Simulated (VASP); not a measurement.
A run of VASP 6.6.1:

Contents of POSCAR:

```
GaP
1.0
    3.8416063812      0.0000000000      0.0000000000
   -1.9208031906      3.3269287175      0.0000000000
    0.0000000000      0.0000000000      6.3371385925
Ga P
2 2
Direct
    0.6666666667      0.3333333333      0.5001284864
    0.3333333333      0.6666666667      0.0001284864
    0.6666666667      0.3333333333      0.8738715136
    0.3333333333      0.6666666667      0.3738715136
```

File INCAR.step1:

```
PREC = Accurate
ENCUT = 520
ISMEAR = 0
SIGMA = 0.02
LREAL = False
LASPH = True
NELM = 100
NBANDS = 26
GGA = PE
ALGO = Normal
EDIFF = 1E-4
LWAVE = True
LCHARG = False
```

Contents of INCAR.step2:

```
PREC = Accurate
ENCUT = 520
EDIFF = 1E-7
ISMEAR = 0
SIGMA = 0.02
LREAL = False
LASPH = True
NELM = 100
ALGO = Normal
ISIF = 2
LWAVE = False
LCHARG = False
METAGGA = R2SCAN
LMIXTAU = True
NBANDS = 26
ISTART = 1
```

File KPOINTS:

```
regular mesh
0
Gamma
  9 9 4
```

Potentials or basis: VASP PAW PBE potentials, release 64 (Ga_d, P).

Launch:

```sh
$ cat potpaw_PBE.64/Ga_d/POTCAR potpaw_PBE.64/P/POTCAR > POTCAR
$ cp INCAR.step1 INCAR
$ mpirun -np 1 vasp_std > vasp.out
$ cp INCAR.step2 INCAR
$ mpirun -np 1 vasp_std > vasp.out
```

Hardware: 1 thread of AMD EPYC 9R45 96-Core Processor (Zen 5) (shared host).

Estimate the wall time of this run.

Run time: 2.8 min on 1 thread of AMD EPYC 9R45 96-Core Processor (Zen 5), with other jobs on the host, peak memory 0.21 GiB. Counts: scf iterations 9, k points 36.
